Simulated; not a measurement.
## Sn2Ir: equation of state with PBEsol

Sn2Ir:

```xyz
3
Lattice="0.0000 3.1690 3.1690 3.1690 0.0000 3.1690 3.1690 3.1690 0.0000" Properties=species:S:1:pos:R:3 pbc="T T T"
Ir    0.0000    0.0000    0.0000
Sn    4.7535    4.7535    4.7535
Sn    1.5845    1.5845    1.5845
```

```
Program             : unnamed code
Task                : equation of state
Functional          : PBEsol
Potentials or basis : all-electron LAPW, scalar-relativistic
Basis error allowed : 0.001 eV/atom
k mesh              : 7 × 7 × 7
Occupations         : fermi-dirac, width 0.05 eV
Spin                : no spin polarisation
```

The equilibrium volume is 21.25 Å³/atom, the bulk modulus is 127 GPa and the pressure derivative of the bulk modulus is 6.3.

Energy against volume, from the lowest point:
| volume (Å³/atom) | energy (meV/atom) |
| --- | --- |
| 19.944 | 37.03 |
| 20.368 | 16.02 |
| 20.792 | 4.06 |
| 21.217 | 0.00 |
| 21.641 | 2.75 |
| 22.065 | 11.36 |
| 22.490 | 25.06 |

All runs of the series together: 77 s on 2 threads of Arm Neoverse V1, with other jobs on the host.

The run has no spin-orbit coupling, so splittings on Ir are missing.
